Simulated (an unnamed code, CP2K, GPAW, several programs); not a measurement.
**What each method gives for CaC₂ (C2/m)**

A 6-atom cell of CaC₂ (C2/m) from a materials database, relaxed with r2SCAN in the unnamed code, was computed with several methods. The symmetry is C2/m (No. 12, monoclinic); a = 7.167 Å, b = 3.825 Å, c = 7.397 Å, β = 107.0° in the conventional setting, 16.16 Å³ an atom. Ca is surrounded by 9 C at 2.56–2.92 Å; C is surrounded by 1 C at 1.25 Å and 4 Ca at 2.60–2.78 Å; C is surrounded by 1 C at 1.25 Å and 5 Ca at 2.56–2.92 Å. Calculated for a static, non-magnetic cell.

```
CELL_PARAMETERS angstrom
3.58341 -1.91263 -0.00010
3.58341 1.91263 -0.00010
-2.16716 0.00000 7.07220
ATOMIC_POSITIONS crystal
Ca 0.79691 0.79691 0.75341
Ca 0.20309 0.20309 0.24659
C 0.07926 0.07926 0.56412
C 0.92074 0.92074 0.43588
C 0.45190 0.45190 0.05817
C 0.54810 0.54810 0.94183
```

Gaps and times are for a single point on this cell; volume and bulk modulus come from each method's own relaxation or energy curve at fixed shape, which is too stiff where a cell has free coordinates or axes. Times are rough, from shared hosts (Arm Neoverse V1), and each method has its own mesh and cell size. A double dagger marks a value from a curve with shape and coordinates held. Gaps from k meshes are read at a limited set of points (mesh, symmetry points, PBE's band edges), so each method's own least gap may be somewhat smaller. Minimal bases can be far off for gaps. GLLB-SC's gap includes the derivative discontinuity. d marks a direct gap, i an indirect one (no mark: not told apart), a dash a value that wasn't computed or didn't pass its checks.

```csv
method,kind,gap (eV),own volume (Å³/atom),bulk modulus (GPa),atoms computed,processor time
light PBE (260 eV and a coarse mesh),light plane-wave,2.23 i,–,–,6,1.7 s
PBE,semilocal,2.26 i,16.33,92‡,6,10 s
PBE/SZV (CP2K),small basis,3.87 i,16.76‡,102‡,6,–
r2SCAN,semilocal,2.62 i,16.16,98‡,6,29 s
PBE/DZVP (CP2K),small basis,2.18 i,16.36‡,96‡,6,–
GLLB-SC (GPAW),model potential,4.57,–,–,6,–
```

Against r2SCAN (2.62 eV) and with closed or daggered gaps left aside, the nearest gap at the points sampled is that of PBE (-0.36 eV) and the farthest that of GLLB-SC (GPAW) (+1.95 eV). r2SCAN is only a yardstick of convenience: semilocal gaps usually lie below measured ones, which GLLB-SC and hybrids aim to mend.

Volumes against r2SCAN's: PBE +1.1 %.
